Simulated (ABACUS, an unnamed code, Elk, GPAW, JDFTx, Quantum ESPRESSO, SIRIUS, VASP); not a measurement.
One calculation of Pt, 9 ways

```
Pt
1.0
     0.00000    1.96090    1.96090
     1.96090    0.00000    1.96090
     1.96090    1.96090    0.00000
Pt
1
Direct
  0.00000 0.00000 0.00000
```

Alike in all runs: task equation of state; functional PBE; k mesh 12 × 12 × 12; occupations fermi-dirac, width 0.05 eV; no spin polarisation; no spin-orbit coupling.

| program and potentials | plane-wave cutoff (eV) | notes | equilibrium volume (Å³/atom) | bulk modulus (GPa) |
| --- | --- | --- | --- | --- |
| Quantum ESPRESSO, SSSP 1.3 efficiency PBE | 748 | - | 15.62 | 250.3 |
| unnamed code, all-electron LAPW, scalar-relativistic | - | - | 15.65 | 248.5 |
| GPAW, GPAW PAW data sets (gpaw-data 1.2.1) | 600 | - | 15.64 | 245.4 |
| ABACUS, PseudoDojo NC SR 0.4.1 PBE standard, plane waves | 1143 | - | 15.62 | 249.3 |
| JDFTx, PseudoDojo-SR-PBE-0.5-standard | 1143 | - | 15.62 | 249.3 |
| Elk, all-electron APW+lo, large basis | - | - | 15.66 | 247.8 |
| VASP, PBE PAW files Pt, 520 eV | 520 | - | ? | ? |
| unnamed code, unnamed-code PAW (earlier soft set) | 420 | - | 15.65 | 248.8 |
| SIRIUS, PseudoDojo 0.4.1 PBE standard (scalar relativistic) | 1152 | - | 15.62 | 249.3 |

Question: Estimate from the other rows what the run with VASP, PBE PAW files Pt, 520 eV gave.

Answer: Equilibrium volume 15.63 Å³/atom; bulk modulus 249.1 GPa. The other rows, which needn't bracket it: equilibrium volume 15.62 to 15.66; bulk modulus 245.4 to 250.3.

Run times: PBE equation of state in ABACUS, 32 s on 4 MPI ranks. Each time covers all that its run computed. The hosts were shared, so the times are rough. The unnamed code was a development build. Quantum ESPRESSO was version 7.5.
